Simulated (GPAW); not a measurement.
# In2Se3 (P1) in GPAW: single point with PBEsol

Aim: the single point of In2Se3 with PBEsol.

All numbers are computed with GPAW 26.7.0; they aren't measurements. Logs are shortened: lines on timing, memory, paths and dates and some standing lists are left out, and cuts for length are marked. The log counts tension as positive stress, the text compression.

### Step 1. The cell of the first run

The typed cell holds 5 atoms: a = 3.975 Å, b = 3.976 Å, c = 9.864 Å, α = 89.81°, β = 89.90°, γ = 60.03°.

The cell comes from a database or a generator and needn't be the stable form of this composition.

### Step 2. Single point, PBEsol (atoms moved at random, drawn with an rms of 0.05 Å)

run.py reads:

```python
from ase import Atoms
from ase.dft.bandgap import bandgap
from ase.io import write
from ase.units import GPa
from gpaw import GPAW, PW, setup_paths

setup_paths.insert(0, '.')

atoms = Atoms(['In', 'In', 'Se', 'Se', 'Se'],
              cell=[[3.9754087609, 0.0, 0.0],
                    [1.986098734, 3.4440312671, 0.0],
                    [0.0164400351, 0.028333768, 9.864078364]],
              scaled_positions=[[0.674652, 0.653251, 0.193119],
                                [0.3361, 0.332636, 0.815642],
                                [0.679417, 0.671511, 0.674772],
                                [0.330679, 0.332837, 0.322518],
                                [0.013503, -0.015769, 0.001658]],
              pbc=True)

calc = GPAW(mode=PW(600),
            xc='PBEsol',
            kpts={'size': (8, 8, 3), 'gamma': True},
            occupations={'name': 'fermi-dirac', 'width': 0.05},
            nbands=37,
            convergence={'density': 1e-05, 'energy': 1e-05},
            maxiter=150,
            txt='gpaw.txt')
atoms.calc = calc
energy = atoms.get_potential_energy()
forces = atoms.get_forces()
stress = atoms.get_stress()
calc.write('gs.gpw')
write('result.traj', atoms)
print(f'Energy: {energy:.6f} eV')
print('Forces (eV/A):')
print(forces.round(4))
print('Stress (GPa):', (stress / GPa).round(3))
print('Fermi level:', round(calc.get_fermi_level(), 4), 'eV')
print(f'Gap: {bandgap(calc)[0]:.4f} eV, direct: {bandgap(calc, direct=True)[0]:.4f} eV')
```

Potentials or basis: PAW data sets generated in the run's folder for this functional, pw.

Command:

```console
$ gpaw-setup -f PBEsol In Se
$ OMP_NUM_THREADS=1 python run.py
```

gpaw.txt:

```text
__  _  _
 | _ |_)|_||  |
 |__||  | ||/\| - 26.7.0

Input parameters:
  mode=PW(ecut=600.0),
  convergence={'density': 1e-05, 'energy': 1e-05},
  kpts=MonkhorstPack(size=(8, 8, 3), gamma=True),
  maxiter=150,
  nbands=37,
  occupations=Occupations(name='fermi-dirac', width=0.05),
  xc=XC(name='PBEsol')

Diagonalizing LCAO Hamiltonian
Converting LCAO to pw mode

             In
                   Se

             Se    In

       Se

Atoms  # Å, Bohr magnetons
|   | symbol |        x |         y |        z |    initial magnetic moments |
|---|--------|----------|-----------|----------|-----------------------------|
| 0 |     In | 3.982613 |  2.255289 | 1.904941 | ( 0.0000,  0.0000,  0.0000) |
| 1 |     In | 2.010192 |  1.168719 | 8.045557 | ( 0.0000,  0.0000,  0.0000) |
| 2 |     Se | 4.045741 |  2.331824 | 6.656004 | ( 0.0000,  0.0000,  0.0000) |
| 3 |     Se | 1.980934 |  1.155439 | 3.181343 | ( 0.0000,  0.0000,  0.0000) |
| 4 |     Se | 0.022388 | -0.054262 | 0.016355 | ( 0.0000,  0.0000,  0.0000) |

Unit cell  # Å
| periodic |        x |        y |        z |  lengths |    angles |
|----------|----------|----------|----------|----------|-----------|
|      yes | 3.975409 | 0.000000 | 0.000000 | 3.975409 | 89.809726 |
|      yes | 1.986099 | 3.444031 | 0.000000 | 3.975668 | 89.904508 |
|      yes | 0.016440 | 0.028334 | 9.864078 | 9.864133 | 60.028876 |

Number of symmetries: 1
Symmetry operations  # r_c * U_cc + t_c -> r_c
|   | kind |            matrix            |
|---|------|------------------------------|
| 0 |  E   |  1, 0, 0,  0, 1, 0,  0, 0, 1 |

BZ-sampling:
  Number of BZ points: 192
  Number of IBZ points: 98

  Monkhorst-Pack size: [8, 8, 3]
  Monkhorst-Pack shift: [0.0625, 0.0625, 0.0]

K-points  # in reciprocal-cell coordinates
|     |                                coordinates |     weight |
|-----|--------------------------------------------|------------|
|   0 | (  0.00000000,   0.00000000,   0.00000000) | 0.00520833 |
|   1 | (  0.00000000,   0.00000000,   0.33333333) | 0.01041667 |
|   2 | (  0.00000000,   0.12500000,  -0.33333333) | 0.01041667 |
|   3 | (  0.00000000,   0.12500000,   0.00000000) | 0.01041667 |
|   4 | (  0.00000000,   0.12500000,   0.33333333) | 0.01041667 |
|   5 | (  0.00000000,   0.25000000,  -0.33333333) | 0.01041667 |
|   6 | (  0.00000000,   0.25000000,   0.00000000) | 0.01041667 |
|   7 | (  0.00000000,   0.25000000,   0.33333333) | 0.01041667 |
|   8 | (  0.00000000,   0.37500000,  -0.33333333) | 0.01041667 |
|   9 | (  0.00000000,   0.37500000,   0.00000000) | 0.01041667 |
| ... |                                            |            |
|  97 | (  0.50000000,   0.50000000,   0.33333333) | 0.01041667 |

Plane wave coefficients: 4538
Cutoff: 600.0 eV

Spin-components: 1 (collinear spins)
Bands:           37
Projectors:      27
Spin-degeneracy: 2
Datatype:        complex128

Parallelization:
  kpt:    1
  domain: 1
  band:   1

Density:
  Valence electrons: 44.0
  Components: 1
  Grid points: [24 24 56]
  Charge: 0.0  # |e|

Potential:
  Grid points: [24 24 56]

species:
  In:
    name:    Indium
    Z:       49.0
    valence: 13
    core:    36
    charge:  0.0  # [|e|]
    compensation charges:
      type: gauss
      rc: 0.36  # [Å]
      lmax: 2
    cutoffs:
      filter: 2.09  # [Å]
      core: 2.48  # [Å]
    projectors
    | kind |    occ | energy [eV] | rcut [Å] |
    |------|--------|-------------|----------|
    |   5s |  2.000 |      -8.248 |    1.185 |
    |   5p |  1.000 |      -2.521 |    1.244 |
    |   4d | 10.000 |     -18.596 |    1.148 |
    |    s |        |      18.964 |    1.185 |
    |    p |        |      24.691 |    1.244 |
    |    d |        |       8.615 |    1.148 |

    Using partial waves for In as LCAO basis

  Se:
    name:    Selenium
    Z:       34.0
    valence: 6
    core:    28
    charge:  0.0  # [|e|]
    compensation charges:
      type: gauss
      rc: 0.27  # [Å]
      lmax: 2
    cutoffs:
      filter: 1.77  # [Å]
      core: 2.67  # [Å]
    projectors
    | kind |    occ | energy [eV] | rcut [Å] |
    |------|--------|-------------|----------|
    |   4s |  2.000 |     -17.281 |    0.847 |
    |   4p |  4.000 |      -6.511 |    1.005 |
    |    s |        |       9.930 |    0.847 |
    |    p |        |      20.700 |    1.005 |
    |    d |        |       0.000 |    0.847 |

    Using partial waves for Se as LCAO basis

Reference energy: -517980.213261  # eV

eigensolver:
  PPCG
  Converge bands: occupied
  niter=2

density mixing:
  MSR1-Mixer
  Pratt-step length: 0.05
  Maximum mixing coefficient: 0.75
  Old densities: 10
  SVD Regularization: 0.005
  Good broyden scale: 1.0
  Trust region scale: 1.0
  Backstep threshold: 4.0
  History deletion threshold: 6.0
  Fourier metric: weight=20.0, sigma=0.015

occupation numbers:
  Fermi-Dirac:
    width: 0.0500  # eV

poisson solver:
  ecut: 4800.0  # eV

xc functional:
  name: PBEsol with 2 nearest neighbor stencil

convergence criteria:
- Maximum integral of absolute [dens]ity change: 1e-05 electrons / valence electron
- Maximum [total energy] change in last 3 cyles: 1e-05 eV / valence electron
- Maximum integral of absolute [eigenst]ate change: 4e-08 eV^2 / valence electron
maximum number of iterations: 150

SCF iterations
|iter     | |      energy | eigst |  dens |
|---------|-|-------------|-------|-------|
|iter:   1| |  -20.819289 | +0.03 |       |
|iter:   2| |  -20.739874 | -1.92 | -1.22 |
|iter:   3| |  -20.431767 | -1.87 | -1.26 |
|iter:   4| |  -20.293367 | -2.50 | -1.57 |
|iter:   5| |  -20.273264 | -3.23 | -1.96 |
|iter:   6| |  -20.271556 | -4.39 | -2.35 |
|iter:   7| |  -20.271581 | -5.25 | -3.04 |
|iter:   8| |  -20.271573c| -6.28 | -3.50 |
|iter:   9| |  -20.271585c| -6.86 | -3.83 |
|iter:  10| |  -20.271582c| -7.55c| -4.21 |
|iter:  11| |  -20.271582c| -7.88c| -4.75 |
|iter:  12| |  -20.271582c| -8.32c| -5.39c|

Converged in 12 steps
Energy contributions relative to reference atoms: (reference = -517980.213261)

Energy contributions:
  Kinetic:          46.820515
  Coulomb:         -43.894673
  Zero:              0.169025
  External:          0.000000
  Xc:              -23.364125
  Entropy:          -0.004648
  Spinorbit:         0.000000
  ----------------------------
  Free energy:     -20.273906
  Extrapolated:    -20.271582

dipole moment: (-6.799568, 11.603467, -35.456709)  # |e|*Ang

Fermi level: 4.400
Eigenvalues  # (at kpt = [0.000, 0.000, 0.000])
| band index |      eig [eV] | occ [0-2] |
|------------|---------------|-----------|
|          0 |        -9.677 |     2.000 |
|        ... |               |           |
|         14 |         0.762 |     2.000 |
|         15 |         3.612 |     2.000 |
|         16 |         3.699 |     2.000 |
|         17 |         3.854 |     2.000 |
|         18 |         3.881 |     2.000 |
|         19 |         4.092 |     1.996 |
|         20 |         4.189 |     1.971 |
|         21 |         4.270 |     1.861 |
|         22 |         5.178 |     0.000 |
|         23 |         7.067 |     0.000 |
|         24 |         7.422 |     0.000 |
|         25 |         9.207 |     0.000 |
|         26 |         9.323 |     0.000 |
|         27 |         9.912 |     0.000 |
|         28 |        10.413 |     0.000 |
|         29 |        10.521 |     0.000 |
|        ... |               |           |
|         36 |        15.220 |     0.000 |

No gap
No difference between direct/indirect transitions

Forces  # eV/Ang
|        x |        y |        z |
|----------|----------|----------|
| -0.09161 |  0.27081 | -0.37053 |  # In   0
|  0.15773 |  0.05396 | -0.30435 |  # In   1
| -0.17946 | -0.04135 |  0.38194 |  # Se   2
|  0.08316 | -0.23546 |  0.27010 |  # Se   3
|  0.03016 | -0.04795 |  0.02287 |  # Se   4

Stress tensor  # eV/Ang^3
|         x |        y |         z |
|-----------|----------|-----------|
|  0.006878 | 0.001093 | -0.002833 |
|  0.001093 | 0.009436 |  0.001495 |
| -0.002833 | 0.001495 |  0.006425 |

# Writing to gs.gpw (mode='')
```

Run time: 5.2 min. Hardware: 1 thread of Arm Neoverse V2, shared host; peak memory 0.55 GiB.

Results:

* Free energy: -20.2739 eV
* Pressure: -1.2 GPa
* Largest force: 0.468 eV/Å
* Band gap on the k mesh: none (metal or under the smearing width)

Forces in eV/Å, atoms in the order of the input:
```
In  -0.092  0.271 -0.371
In   0.158  0.054 -0.304
Se  -0.179 -0.041  0.382
Se   0.083 -0.235  0.270
Se   0.030 -0.048  0.023
```

Stress tensor (GPa, compression positive):
```
-1.10 -0.18  0.45
-0.18 -1.51 -0.24
 0.45 -0.24 -1.03
```
